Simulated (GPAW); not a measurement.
Runs of GPAW 26.7.0 on Bi. The structure is cubic, space group Im-3m (No. 229). The conventional cell has a = 3.963 Å, b = 3.963 Å, c = 3.963 Å, α = 90.00°, β = 90.00°, γ = 90.00°. Bi (site symmetry m-3m) has 8 Bi at 3.43 Å as nearest neighbours. This isn't the form of Bi at room conditions, which is rhombohedral.

```csv
task,level,potentials or basis,spin,cell,optimizer,fmax,max steps,convergence,band path,gap on the mesh (eV),pressure (GPa),V0 of scaled cells (Å³/atom),relaxed volume (Å³/atom),B0 (GPa)
relaxation of cell and atoms,PBEsol+D3(BJ),"PAW data sets generated in the run's folder for this functional, pw",off,relaxed,BFGS,0.02 eV/Å,60,density=1e-05 forces=0.0001,-,none,0.0,-,28.44,-
relaxation of cell and atoms,PBEsol+D4,"PAW data sets generated in the run's folder for this functional, pw",off,relaxed,BFGS,0.02 eV/Å,60,density=1e-05 forces=0.0001,-,none,0.1,-,29.04,-
relaxation of cell and atoms,PBEsol+D3,"PAW data sets generated in the run's folder for this functional, pw",off,relaxed,BFGS,0.02 eV/Å,60,density=1e-05 forces=0.0001,-,none,0.1,-,29.27,-
relaxation of cell and atoms,PBEsol,"PAW data sets generated in the run's folder for this functional, pw",off,relaxed,BFGS,0.02 eV/Å,60,density=1e-05 forces=0.0001,-,none,0.0,-,(c),-
relaxation of cell and atoms,PBEsol+D3(BJ)+ATM,"PAW data sets generated in the run's folder for this functional, pw",off,relaxed,BFGS,0.02 eV/Å,60,density=1e-05 forces=0.0001,-,none,0.0,-,28.60,-
equation of state,BLYP+D3(BJ),"PAW data sets generated in the run's folder for this functional, pw",off,as given,-,-,-,-,-,-,-,30.47,-,57
band structure,LDA,"the program's PAW data sets (release 1.2.1) made for this functional, pw","SOC, no magnetisation",as given,-,-,-,-,"GHNGPH,PN",-,(b),-,-,-
equation of state,BP86+D3,"PAW data sets generated in the run's folder for this functional, pw",off,as given,-,-,-,-,-,-,-,30.25,-,(a)
```

Alike in all rows: k mesh 9 × 9 × 9; cutoff (eV) 600; smearing fermi-dirac 0.05 eV.

**Question.** Fill in the values left out.

**Answer.** (a) 51; (b) -3.4; (c) 29.95.

Caveats: spin-orbit coupling is left out, which moves the levels of the heavy elements (some runs); the real-space grid changes only in steps as the cell moves (some runs); pairwise dispersion overbinds metals, which lowers pressure and volume (some runs); spin-orbit coupling was added after a scalar SCF, so levels and gaps hold it while energy, forces, pressure and moments don't (some runs); this program's spin-orbit splittings come out too wide for heavy elements (some runs).

A k mesh can miss the band edges, and rows without SOC leave out spin-orbit coupling on Bi.

A gap of «none» marks a metal or a gap under the smearing width.

Runs at the PBE level aren't shown here.

Timing: 8 timed runs behind this took 20 to 53 s of wall time each (median 35 s), on one thread of AMD EPYC 7R43 (Zen 3) or Intel Xeon Platinum 8488C (Sapphire Rapids). Of these: LDA band structure, 20 s; PBEsol+D4 cell relaxation, 27 s; PBEsol+D3 cell relaxation, 32 s; PBEsol cell relaxation, 37 s; BP86+D3 equation of state, 46 s; BLYP+D3(BJ) equation of state, 53 s. This isn't a like-for-like benchmark. The hosts were shared with other jobs, which can slow a run.
